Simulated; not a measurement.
The system is Cl.

```
CELL_PARAMETERS angstrom
3.14500 -2.25000 0.00000
3.14500 2.25000 0.00000
0.00000 0.00000 8.21000
ATOMIC_POSITIONS crystal
Cl 0.37000 0.63000 0.40000
Cl 0.13000 0.87000 0.90000
Cl 0.63000 0.37000 0.60000
Cl 0.87000 0.13000 0.10000
```

Base run:

```yaml
Program: an electronic-structure code
Functional: LDA
Potentials_or_basis: all-electron LAPW, scalar-relativistic
Cutoff: 283 eV (chosen from the basis error)
Basis_error_allowed: 0.002 eV/atom
k_mesh: 7 × 7 × 4
Occupations: fermi-dirac, width 0.05 eV
Spin: no spin polarisation
```

Its results: band gap on the k mesh 2.34 eV, indirect (least direct gap 2.40 eV); pressure -2.4 GPa; largest force 0.193 eV/Å.

Task: After a change of settings the same cell gave: band gap on the k mesh 2.88 eV, indirect (least direct gap 2.93 eV); pressure -0.7 GPa; largest force 0.201 eV/Å. Which change was it?
A. functional from LDA to PBE
B. functional from LDA to PBEsol
C. functional from LDA to r2SCAN

Result: C.

r2SCAN gives the wider gap, since meta-GGAs in the generalised Kohn-Sham scheme recover part of the derivative discontinuity.

Wall-clock times with 4 atoms in the input: LDA band structure, 23 s; PBEsol band structure, 24 s; PBE band structure, 26 s; r2SCAN band structure, 28 s. They ran on 2 threads of Arm Neoverse V2. The times give a sense of scale, and aren't a controlled comparison. The hosts were shared, so the times are rough. The program was a development build.
